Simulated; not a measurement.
LaAgSO (started from an entry of an open crystallographic database), relaxed with r2SCAN. The symmetry is P4/nmm (No. 129, tetragonal); conventional cell a = 4.068 Å, c = 9.100 Å, 18.83 Å³ an atom. La is surrounded by 4 O at 2.38 Å; Ag is surrounded by 4 S at 2.68 Å; S is surrounded by 4 Ag at 2.68 Å; O is surrounded by 4 La at 2.38 Å.

```cif
data_structure
_symmetry_space_group_name_H-M 'P 1'
_symmetry_Int_Tables_number 1
_cell_length_a 4.0684
_cell_length_b 4.0684
_cell_length_c 9.1004
_cell_angle_alpha 90.000
_cell_angle_beta 90.000
_cell_angle_gamma 90.000
_cell_volume 150.63
loop_
_atom_site_label
_atom_site_type_symbol
_atom_site_fract_x
_atom_site_fract_y
_atom_site_fract_z
_atom_site_occupancy
La1 La 0.50000 0.00000 0.13536 1
La2 La 0.00000 0.50000 0.86464 1
Ag1 Ag 0.00000 0.00000 0.50000 1
Ag2 Ag 0.50000 0.50000 0.50000 1
S1 S 0.50000 0.00000 0.69196 1
S2 S 0.00000 0.50000 0.30804 1
O1 O 0.00000 0.00000 0.00000 1
O2 O 0.50000 0.50000 0.00000 1
```

4 runs of the program on this cell differ in the functional (and in the settings that go with it). Levels are in eV from each run's valence top; v1 is the last filled band, c1 the first empty one.

Run A, mean stress -0.4 GPa (compression positive):
```tsv
point	v4	v3	v2	v1	c1	c2
Γ	-1.55	-0.65	0.00	0.00	3.08	4.75
X	-0.96	-0.96	-0.75	-0.75	4.27	4.27
M	-2.09	-2.09	-1.68	-1.68	4.75	4.75
Z	-1.26	-1.26	-0.18	-0.18	3.54	4.57
R	-0.85	-0.85	-0.70	-0.70	4.35	4.35
A	-1.84	-1.84	-1.69	-1.69	4.96	4.96
```

Run B, mean stress +1.1 GPa (compression positive):
```tsv
point	v4	v3	v2	v1	c1	c2
Γ	-1.40	-0.70	0.00	0.00	1.35	2.69
X	-0.86	-0.86	-0.70	-0.70	2.42	2.42
M	-1.88	-1.88	-1.30	-1.30	3.02	3.02
Z	-1.12	-1.12	-0.17	-0.17	1.81	2.55
R	-0.77	-0.77	-0.65	-0.65	2.47	2.47
A	-1.75	-1.75	-1.31	-1.31	3.15	3.15
```

Run C, mean stress 0.0 GPa (compression positive):
```tsv
point	v4	v3	v2	v1	c1	c2
Γ	-1.44	-0.68	0.00	0.00	1.77	3.15
X	-0.87	-0.87	-0.71	-0.71	2.84	2.84
M	-1.92	-1.92	-1.38	-1.38	3.44	3.44
Z	-1.15	-1.15	-0.17	-0.17	2.18	3.02
R	-0.77	-0.77	-0.67	-0.67	2.90	2.90
A	-1.73	-1.73	-1.38	-1.38	3.61	3.61
```

Run D, mean stress -0.4 GPa (compression positive):
```tsv
point	v4	v3	v2	v1	c1	c2
Γ	-1.53	-0.65	0.00	0.00	2.38	4.03
X	-0.95	-0.95	-0.74	-0.74	3.55	3.55
M	-2.07	-2.07	-1.65	-1.65	4.04	4.04
Z	-1.24	-1.24	-0.18	-0.18	2.83	3.86
R	-0.84	-0.84	-0.69	-0.69	3.63	3.63
A	-1.83	-1.83	-1.66	-1.66	4.25	4.25
```

**Question.** Match the runs to PBE, r2SCAN, HSE06, PBE0.

**Answer.** A is PBE0, B is PBE, C is r2SCAN, D is HSE06. In order of the gap: PBE 1.35, r2SCAN 1.77, HSE06 2.38, PBE0 3.08 eV. The stress vanishes for r2SCAN, which relaxed the cell.

Calculated for a static, non-magnetic cell.

Spin-orbit coupling is left out.

The program warns that its thresholds are loose for a hybrid's stress.

The meshes of the hybrids are coarse, so their gaps aren't converged to the digits shown.

Wall time of the runs with 8 atoms in the input: PBE band structure, 11 s on 2 threads; r2SCAN single point, 14 s on 2 threads; PBE relaxation, 32 s on 2 threads; r2SCAN relaxation, 66 s on 2 threads; HSE06 single point, 98 s on one NVIDIA H100 GPU, with 2 threads; PBE0 single point, 1.8 min on one NVIDIA H100 GPU, with 2 threads. They ran on 2 threads of AMD EPYC 7R13 (Zen 3), plus one NVIDIA H100 GPU for 2 of the runs. This isn't a like-for-like benchmark. The hosts were shared with other jobs. The program was a development build.
